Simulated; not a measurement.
# TePd (P6_3/mmc): reference runs

How does TePd come out in PBE? The cell is run as given and disturbed.

All numbers are computed with an electronic-structure code; they aren't measurements. Logs are shortened: lines on timing, memory, paths and dates and some standing lists are left out, and cuts for length are marked.

### Step 1. Starting point

The structure is hexagonal, space group P6_3/mmc (No. 194). Conventional cell: a = 4.152 Å, b = 4.152 Å, c = 5.672 Å, α = 90.00°, β = 90.00°, γ = 120.00°. Te (site symmetry -6m2) has 6 Pd at 2.79 Å as nearest neighbours. Pd (site symmetry -3m) is surrounded by 6 Te at 2.79 Å and 2 Pd at 2.84 Å.

### Step 2. Single point, PBE

File input.yaml:

```yaml
crystal:
  lattice:
    - [4.1521, 0.0, 0.0]
    - [-2.07605, 3.5958240791, 0.0]
    - [0.0, 0.0, 5.6719]
  atoms:
    - { symbol: Te, position: [0.6666666667, 0.3333333333, 0.75] }
    - { symbol: Te, position: [0.3333333333, 0.6666666667, 0.25] }
    - { symbol: Pd, position: [0.0, 0.0, 0.5] }
    - { symbol: Pd, position: [0.0, 0.0, 0.0] }
kpoints:
  mp_grid: { grid: [7, 7, 5] }
scf:
  occupations: { method: fermi_dirac, width: 0.05 }
hamiltonian:
  xc: pbe
  pseudopotentials: { kind: all_electron, lapw: { basis_error: 0.001 } }
output:
  forces: true
  stress: true
  eigenvalues: true
  populations: true
```

Potentials or basis: all-electron LAPW, scalar-relativistic.

Launch:

```console
dft run input.yaml --threads 2 --pin off --max-ram 6144MiB --backend cpu --events-out ev --progress --plain --runs-dir out
```

Output:

```text
Warning: RAYON_NUM_THREADS=2 ignored (pool sized by the plan → 2); use --threads N
Te: projections on atomic orbitals take those of the free atom 1s2 2s2 2p6 3s2 3p6 3d10 4s2 4p6 4d10 5s2 5p4, of charge +0.00 (hamiltonian.pseudopotentials.projection_atoms)
Pd: projections on atomic orbitals take those of the free atom 1s2 2s2 2p6 3s2 3p6 3d10 4s2 4p6 4d10, of charge +0.00 (hamiltonian.pseudopotentials.projection_atoms)
LAPW: plane waves up to 8.201 Å⁻¹, error target 1.0e-3 eV per atom; small_component_spin mean_spin; Pd in spheres of 1.400 Å, 28 of its electrons in bands, Dirac shells []; Te in spheres of 1.385 Å, 24 of its electrons in bands, Dirac shells [] (how accurate: hamiltonian.pseudopotentials.lapw.basis_error, Limitations)
Engine: dft, aarch64-unknown-linux-gnu
Pseudopotentials: kind: all_electron
Pseudopotential: Te, LAPW, valence charge 24, lapw/all_electron/scalar/gaussian/Te, Koelling and Harmon's equation, gaussian nucleus
Pseudopotential: Pd, LAPW, valence charge 28, lapw/all_electron/scalar/gaussian/Pd, Koelling and Harmon's equation, gaussian nucleus
Functional definition: PBE
  parameter kappa = 0.804
  parameter beta = 0.06672455060314922
  exchange = pbe_x(kappa = kappa, mu = beta*pi^2/3)
  correlation = pbe_c(beta = beta)
Crystal: 4 atoms, lattice volume = 84.683 Å³
Basis set: ecut = 256.2367576280855 eV, 783 PW (Γ), exchange–correlation at level 2
Bands: 63, of which v1, the nominal top of the filled ones, is band 52 counted from 1 (51 counted from 0)
Symmetry: 24 space group operations
Space group: P63/mmc (ITA 194), of the structure as read, at distance tolerance 4.4e-5 Å
k-points: 24 of 245
Non-local potential: Te, projectors of the file, none
Non-local potential: Pd, projectors of the file, none
Initial density: superposition of atomic densities (chi_scale 0.1, normalization cell, long waves kept (reshape's long-wave potential 0.00 eV rms))
Initial wavefunctions: plane waves of lowest kinetic energy (no species holds an atomic orbital)
Functional: x = pbe(κ = 0.804, μ = 0.2195149727645171), c = pbe(β = 0.06672455060314922)
iter 1 solved again at ethr=4.07e-3 eV; its pass at ethr=1.00e-1 eV (dr2=4.23e0 eV) is discarded
SCF iter   1: F=—  HF=-644386.606436 eV  |F-HF|=—  |Δ(HF+E_count)|=         —  Δρ=5.33e-2  dr2=4.23e0  ethr=4.07e-3  ⟨swp⟩=2.0  Hψ=9485  notcnv=0
preconditioner: auto → LDOS  [metal: Δε(μ)=0.062 eV  Ē_g=9.933 eV  σ=0.050 eV  W_gap=0.29  n_scr=34 (ndim 8)  ℏωp=22.8 eV  f_vac=0.055  D(μ)=3.16/eV (n_scr^D=22)  β→1.0]
iter 2 solved again at ethr=2.14e-4 eV; its pass at ethr=4.07e-3 eV (dr2=2.23e-1 eV) is discarded
SCF iter   2: F=—  HF=-644384.093747 eV  |F-HF|=—  |Δ(HF+E_count)|=    2.51e0  Δρ=1.31e-2  dr2=2.23e-1  ethr=2.14e-4  ⟨swp⟩=2.0  Hψ=7589  notcnv=0
SCF iter   3: F=—  HF=-644383.548927 eV  |F-HF|=—  |Δ(HF+E_count)|=   5.45e-1  Δρ=4.95e-3  dr2=2.32e-2  ethr=2.14e-4  ⟨swp⟩=3.0  Hψ=4826  notcnv=0
SCF iter   4: F=—  HF=-644383.457344 eV  |F-HF|=—  |Δ(HF+E_count)|=         —  Δρ=1.53e-3  dr2=3.33e-3  ethr=2.23e-5  ⟨swp⟩=2.0  Hψ=4389  notcnv=0
the basis was enlarged: its passes take 400.7 KiB over the memory plan, 2 of 2 planned eigensolver slots
SCF iter   5: F=—  HF=-644383.453597 eV  |F-HF|=—  |Δ(HF+E_count)|=   3.75e-3  Δρ=3.05e-4  dr2=1.41e-4  ethr=3.20e-6  ⟨swp⟩=2.0  Hψ=4380  notcnv=0
SCF iter   6: F=—  HF=-644383.453521 eV  |F-HF|=—  |Δ(HF+E_count)|=   7.57e-5  Δρ=7.76e-5  dr2=6.42e-6  ethr=1.36e-7  ⟨swp⟩=2.0  Hψ=4379  notcnv=0
SCF iter   7: F=—  HF=-644383.453525 eV  |F-HF|=—  |Δ(HF+E_count)|=   3.91e-6  Δρ=1.41e-5  dr2=8.21e-8  ethr=6.17e-9  ⟨swp⟩=2.9  Hψ=4423  notcnv=0
SCF iter   8: F=-644383.453525 eV  HF=-644383.453525 eV  |F-HF|=5.24e-9  |Δ(HF+E_count)|=   1.22e-7  Δρ=2.91e-6  dr2=3.68e-9  ethr=7.89e-11  ⟨swp⟩=3.0  Hψ=4672  notcnv=0
SCF 1 converged in 8 iterations: F = -644383.453525 eV  dr2 = 3.68e-9
SCF converged after 8 iterations
Free energy (F): -644383.453525 eV
Harris-Foulkes:  -644383.453525 eV  (|F-HF|=5.24e-9)
Internal energy: -644383.435797 eV  (E = F + TS)
E sigma→0 (E₀):  -644383.444661 eV
Entropy (-TS):   -0.017728 eV (-4.432 meV/atom)
Fermi energy:    17.216844 eV
--- Per-component energies (eV) ---
  E_band       = -8512.087089
  E_kinetic    = 677109.858835
  E_xc         = -17431.487598
  E_electrostatic = -1304061.807034  (all electrons and nuclei)
  E_smearing   = -0.017728  (= −TS)
  E_closure    = 0.000000  (closes the sum)
  E_atoms      = -644368.395744  (free atoms, spherical and without spin; not in F)
  Σ components = -644383.453525   (vs F -644383.453525, Δ=0.00e0)
  Basis errors (estimates in eV, not in F): energy 3.5e-4 per atom: plane waves 3.1e-4 (1.7e-4 summed), levels above the bands 6.0e-87, relativity 6.9e-8, radial functions 3.9e-5, core shells 3.2e-8; eigenvalues (radial functions only) 1.5e-6; not estimated: angular momenta, meshes, grids; target (lapw.basis_error) 1.0e-3; muffin-tin radii Pd 1.400 Å, Te 1.385 Å
--- Forces (eV/Å), atoms counted from 1 ---
  atom   1  Te     0.00000000     0.00000000     0.00000000
  atom   2  Te    -0.00000000    -0.00000000    -0.00000000
  atom   3  Pd    -0.00000000     0.00000000     0.00000000
  atom   4  Pd     0.00000000    -0.00000000    -0.00000000
  max |Σ_I F_I| component: 8.10e-18 eV/Å
--- Stress (GPa, compression-positive) ---
        4.768855      -0.000000      -0.000000
       -0.000000       4.768855      -0.000000
       -0.000000      -0.000000       4.379431
  P = ⅓ Tr σ = 4.6390 GPa (46.390 kbar)
--- Band table (eV; the first three rows and the last of 24) ---
  k-point 0: bands = ["-307.7026", "-307.7026", "-307.7026", "-307.7026", "-307.6612", "-307.6612", "-307.6612", "-307.6612", "-307.6495", "-307.6495", "-143.0301", "-143.0301", "-93.0717", "-93.0717", "-93.0717", "-93.0717", "-93.0650", "-93.0649", "-67.4946", "-67.4822", "-33.3113", "-33.2654", "-33.2654", "-33.2498", "-33.2498", "-33.1498", "-20.4030", "-20.4030", "-20.4011", "-20.4011", "-20.3998", "-20.3998", "-20.3905", "-20.3901", "-20.3883", "-20.3883", "3.6899", "6.0667", "10.6505", "11.7235", "11.7235", "12.6708", "13.4836", "13.4836", "13.9409", "13.9409", "14.9806", "14.9806", "16.0792", "16.0792", "16.8780", "17.6600", "18.9504", "18.9504", "19.5478", "20.5448", "22.4043", "22.4043", "25.3065", "25.3065", "25.6827", "26.2254", "26.9482"]
  k-point 1: bands = ["-307.7026", "-307.7026", "-307.7026", "-307.7026", "-307.6612", "-307.6612", "-307.6612", "-307.6612", "-307.6495", "-307.6495", "-143.0301", "-143.0301", "-93.0717", "-93.0717", "-93.0717", "-93.0717", "-93.0650", "-93.0649", "-67.4934", "-67.4834", "-33.2960", "-33.2639", "-33.2639", "-33.2513", "-33.2513", "-33.1653", "-20.4030", "-20.4030", "-20.4018", "-20.4018", "-20.3981", "-20.3981", "-20.3904", "-20.3902", "-20.3892", "-20.3892", "3.8439", "5.6964", "11.2049", "11.8629", "11.8629", "12.8364", "13.5845", "13.5845", "13.5850", "13.5850", "14.6769", "14.6769", "16.3662", "16.6699", "16.6699", "16.7736", "18.8127", "18.8127", "20.0640", "21.2822", "22.4868", "22.4868", "24.5119", "24.5119", "25.0590", "25.7031", "26.6408"]
  k-point 2: bands = ["-307.7026", "-307.7026", "-307.7026", "-307.7026", "-307.6612", "-307.6612", "-307.6612", "-307.6612", "-307.6495", "-307.6495", "-143.0301", "-143.0301", "-93.0717", "-93.0717", "-93.0717", "-93.0717", "-93.0650", "-93.0650", "-67.4903", "-67.4865", "-33.2600", "-33.2600", "-33.2558", "-33.2552", "-33.2552", "-33.2059", "-20.4028", "-20.4028", "-20.4025", "-20.4025", "-20.3951", "-20.3951", "-20.3918", "-20.3918", "-20.3903", "-20.3902", "4.2893", "4.9633", "12.2679", "12.2679", "12.3743", "12.8891", "12.8891", "13.0658", "13.8658", "13.8658", "14.2585", "14.2585", "15.5219", "15.5289", "17.6026", "17.6026", "18.3677", "18.3677", "21.1382", "21.9492", "22.7995", "22.7995", "23.4718", "23.4718", "24.0977", "24.2360", "27.8830"]
  k-point 23: bands = ["-307.7026", "-307.7026", "-307.7026", "-307.7026", "-307.6612", "-307.6612", "-307.6612", "-307.6612", "-307.6495", "-307.6495", "-143.0301", "-143.0301", "-93.0717", "-93.0717", "-93.0717", "-93.0717", "-93.0650", "-93.0650", "-67.4903", "-67.4865", "-33.2615", "-33.2610", "-33.2566", "-33.2562", "-33.2556", "-33.2059", "-20.4016", "-20.4014", "-20.4008", "-20.4002", "-20.3965", "-20.3962", "-20.3956", "-20.3922", "-20.3870", "-20.3870", "5.3636", "5.4537", "11.2323", "11.3869", "11.9245", "12.4578", "12.8214", "13.1069", "13.8669", "14.1853", "14.2451", "14.4721", "14.6994", "14.8478", "15.2139", "15.5146", "18.5390", "19.1438", "22.1256", "22.2385", "23.0605", "23.3998", "24.7655", "24.9333", "25.8509", "26.1414", "27.6253"]
--- Löwdin populations: 4 sites ---
  site symbol       q [e]
     0     Te     52.4256
     1     Te     52.4256
     2     Pd     45.3363
     3     Pd     45.3363
  spilling = 0.002430 (of n_electrons = 196.000000)
```

populations.tsv:

```text
# site	symbol	l	j	q
# orbitals = lowdin
# n_electrons = 196.000000
# spilling = 0.002430
# projection_atom_Te: 1s2 2s2 2p6 3s2 3p6 3d10 4s2 4p6 4d10 5s2 5p4
# projection_atom_Pd: 1s2 2s2 2p6 3s2 3p6 3d10 4s2 4p6 4d10
0	Te	0_1S	-	2.000000
0	Te	0_2S	-	1.999998
0	Te	0_3S	-	1.999967
0	Te	0_4S	-	1.999559
0	Te	0_5S	-	1.964344
0	Te	1_2P	-	6.000000
0	Te	1_3P	-	5.999994
0	Te	1_4P	-	5.999344
0	Te	1_5P	-	4.462623
0	Te	2_3D	-	10.000000
0	Te	2_4D	-	9.999746
1	Te	0_1S	-	2.000000
1	Te	0_2S	-	1.999998
1	Te	0_3S	-	1.999967
1	Te	0_4S	-	1.999559
1	Te	0_5S	-	1.964344
1	Te	1_2P	-	6.000000
1	Te	1_3P	-	5.999994
1	Te	1_4P	-	5.999344
1	Te	1_5P	-	4.462623
1	Te	2_3D	-	10.000000
1	Te	2_4D	-	9.999746
2	Pd	0_1S	-	2.000000
2	Pd	0_2S	-	1.999997
2	Pd	0_3S	-	1.999948
2	Pd	0_4S	-	1.998962
2	Pd	1_2P	-	6.000000
2	Pd	1_3P	-	5.999991
2	Pd	1_4P	-	5.998125
2	Pd	2_3D	-	9.999997
2	Pd	2_4D	-	9.339285
3	Pd	0_1S	-	2.000000
3	Pd	0_2S	-	1.999997
3	Pd	0_3S	-	1.999948
3	Pd	0_4S	-	1.998962
3	Pd	1_2P	-	6.000000
3	Pd	1_3P	-	5.999991
3	Pd	1_4P	-	5.998125
3	Pd	2_3D	-	9.999997
3	Pd	2_4D	-	9.339285
```

It took 19 s on 2 threads of Arm Neoverse V1, shared host; peak memory 0.53 GiB.

Results:

| Item | Value |
| --- | --- |
| Free energy | -644383.4535 eV |
| Pressure | 4.6 GPa |
| Band gap on the k mesh | none (metal or under the smearing width) |
| Loewdin charges | Te -0.43; Pd +0.66 e |

Stress tensor (GPa, compression positive):
```
4.77 0.00 0.00
0.00 4.77 0.00
0.00 0.00 4.38
```

Caveat: the atomic charges don't sum to the cell's charge. Spin-orbit coupling is left out, which matters for the levels of Te.

### Step 3. Single point, PBE (atoms moved at random, drawn with an rms of 0.05 Å)

File input.yaml:

```yaml
crystal:
  lattice:
    - [4.1521, 0.0, 0.0]
    - [-2.07605, 3.5958240791, 0.0]
    - [0.0, 0.0, 5.6719]
  atoms:
    - { symbol: Te, position: [0.669435, 0.337275, 0.748934] }
    - { symbol: Te, position: [0.335467, 0.667464, 0.243508] }
    - { symbol: Pd, position: [0.015285, 0.011723, 0.508757] }
    - { symbol: Pd, position: [-0.013587, 0.004649, 0.000515] }
kpoints:
  mp_grid: { grid: [7, 7, 5] }
scf:
  occupations: { method: fermi_dirac, width: 0.05 }
hamiltonian:
  xc: pbe
  pseudopotentials: { kind: all_electron, lapw: { basis_error: 0.001 } }
output:
  forces: true
  stress: true
  eigenvalues: true
  populations: true
```

Potentials or basis: all-electron LAPW, scalar-relativistic.

Launch:

```console
dft run input.yaml --threads 2 --pin off --max-ram 6144MiB --backend cpu --events-out ev --progress --plain --runs-dir out
```

Output:

```text
Warning: RAYON_NUM_THREADS=2 ignored (pool sized by the plan → 2); use --threads N
Te: projections on atomic orbitals take those of the free atom 1s2 2s2 2p6 3s2 3p6 3d10 4s2 4p6 4d10 5s2 5p4, of charge +0.00 (hamiltonian.pseudopotentials.projection_atoms)
Pd: projections on atomic orbitals take those of the free atom 1s2 2s2 2p6 3s2 3p6 3d10 4s2 4p6 4d10, of charge +0.00 (hamiltonian.pseudopotentials.projection_atoms)
LAPW: plane waves up to 8.451 Å⁻¹, error target 1.0e-3 eV per atom; small_component_spin mean_spin; Pd in spheres of 1.363 Å, 28 of its electrons in bands, Dirac shells []; Te in spheres of 1.353 Å, 24 of its electrons in bands, Dirac shells [] (how accurate: hamiltonian.pseudopotentials.lapw.basis_error, Limitations)
Engine: dft, aarch64-unknown-linux-gnu
[... 64 lines left out ...]
  k-point 122: bands = ["-307.7459", "-307.7451", "-307.7051", "-307.7040", "-307.6932", "-307.6707", "-307.6694", "-307.6302", "-307.6297", "-307.6187", "-143.0503", "-143.0097", "-93.0936", "-93.0903", "-93.0860", "-93.0517", "-93.0501", "-93.0451", "-67.5333", "-67.4570", "-33.3129", "-33.3087", "-33.3014", "-33.2292", "-33.2231", "-33.1629", "-20.4240", "-20.4222", "-20.4175", "-20.4140", "-20.4110", "-20.3813", "-20.3789", "-20.3738", "-20.3717", "-20.3689", "4.8653", "5.5979", "11.1583", "11.5947", "12.0372", "12.5586", "12.8554", "13.4084", "13.5481", "14.2101", "14.2800", "14.5601", "14.7920", "15.3190", "15.5703", "16.6646", "17.2763", "18.5540", "21.2417", "21.8258", "22.5806", "23.9609", "24.0848", "25.9738", "26.7569", "27.0316", "28.4025"]
--- Löwdin populations: 4 sites ---
  site symbol       q [e]
     0     Te     52.4197
     1     Te     52.4303
     2     Pd     45.3398
     3     Pd     45.3322
  spilling = 0.002439 (of n_electrons = 196.000000)
```

Wall time 3.2 min (2 threads of Arm Neoverse V1, shared host); peak memory 1.2 GiB.

Results:

| Quantity | Value |
| --- | --- |
| Free energy | -644383.4259 eV |
| Pressure | 4.9 GPa |
| Largest force | 0.468 eV/Å |
| Band gap on the k mesh | none (metal or under the smearing width) |
| Loewdin charges | Te -0.42, -0.43; Pd +0.66, +0.67 e |

Forces on the atoms (eV/Å):
```
Te  -0.041  0.084  0.036
Te  -0.134  0.084  0.261
Pd  -0.064 -0.114 -0.449
Pd   0.239 -0.054  0.152
```

Caveat: the atomic charges don't sum to the cell's charge. The run has no spin-orbit coupling, so splittings on Te are missing.
